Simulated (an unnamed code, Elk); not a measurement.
# SnO (P4/nmm): two all-electron programs compared

```yaml
crystal:
  lattice:
    - [3.79860, 0.00000, 0.00000]
    - [0.00000, 3.79860, 0.00000]
    - [0.00000, 0.00000, 4.84080]
  atoms:
    - { symbol: Sn, position: [0.50000, 0.00000, 0.23690] }
    - { symbol: Sn, position: [0.00000, 0.50000, 0.76310] }
    - { symbol: O, position: [0.00000, 0.00000, 0.00000] }
    - { symbol: O, position: [0.50000, 0.50000, 0.00000] }
```

Cell and positions are as listed in the database, not relaxed. Both programs use PBEsol, scalar-relativistic bands, a 6×6×4 mesh for the density and a 8×8×6 mesh for the levels. Elk 11.2.3 with local patches: APW+lo, RKmax 7.5, extra and conduction local orbitals on the fine mesh. The unnamed code: LAPW with a basis error target of 1 meV/atom.

Question: Elk gives a gap of 0.057 eV and a least direct gap of 1.921 eV on the mesh. What does the unnamed code give?

Answer: 0.041 and 1.938 eV: differences of -16 and 17 meV.

Question: How do the interband spectra along x compare, as means of ε₂ over windows of 3 eV (independent particles; Gaussian lines of σ = 0.15 eV in the unnamed code, Lorentzian lines of half width 0.14 eV in Elk)?

Answer: 

```
window (eV)   Elk  unnamed  unnamed/Elk
     3 to 6  8.22    8.73        1.06
     6 to 9  3.63    3.61        1.00
    9 to 12  2.26    2.26        1.00
   12 to 15  0.98    0.94        0.96
   15 to 18  1.08    1.10        1.02
```

Lorentzian tails move some weight between windows, most of all next to a gap or a strong peak.

Caveats: no spin-orbit coupling on heavy atoms; semilocal gaps are low, and what follows the gap (onsets, screening, light masses) shifts with it.

Wall time with 4 atoms in the input: PBEsol band structure in the unnamed code, 4.1 min, on one thread of Arm Neoverse V1. The hosts were shared, and the unnamed code was a development build.
